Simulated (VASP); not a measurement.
# ScS: single point with PBE

Crystal: ScS.

```
CELL_PARAMETERS angstrom
0.00000 2.58300 2.58300
2.58300 0.00000 2.58300
2.58300 2.58300 0.00000
ATOMIC_POSITIONS crystal
Sc 0.50000 0.50000 0.50000
S 0.00000 0.00000 0.00000
```

| Quantity | Value |
| --- | --- |
| Program | VASP 6.6.1 |
| Task | single point |
| Functional | PBE |
| Potentials or basis | VASP PAW PBE potentials, release 64 (Sc_sv, S) |
| Cutoff | 520 eV |
| k mesh | 6 × 6 × 6 |
| Occupations | gaussian, width 0.1 eV |
| Spin | no spin polarisation |
| Dipole correction | no |
| Further INCAR settings | ALGO = Normal; EDIFF = 1e-06; NBANDS = 16 |

* Pressure: 3.4 GPa
* Band gap on the k mesh: none (metal or under the smearing width)

Levels at points of the mesh, in eV from the Fermi level:
```tsv
k point	band 6	band 7	band 8	band 9	band 10	band 11
(0.00, 0.00, 0.00)	-3.04	-3.04	-3.04	-0.37	-0.37	-0.37
(0.50, 0.00, 0.00)	-7.60	-5.08	-5.08	1.72	1.72	1.98
(0.50, 0.50, 0.00)	-6.46	-4.29	-4.29	-2.27	1.01	2.26
```

It took 5.5 s on 1 thread of Intel(R) Xeon(R) 6975P-C (Granite Rapids) (shared host), peak memory 0.15 GiB.
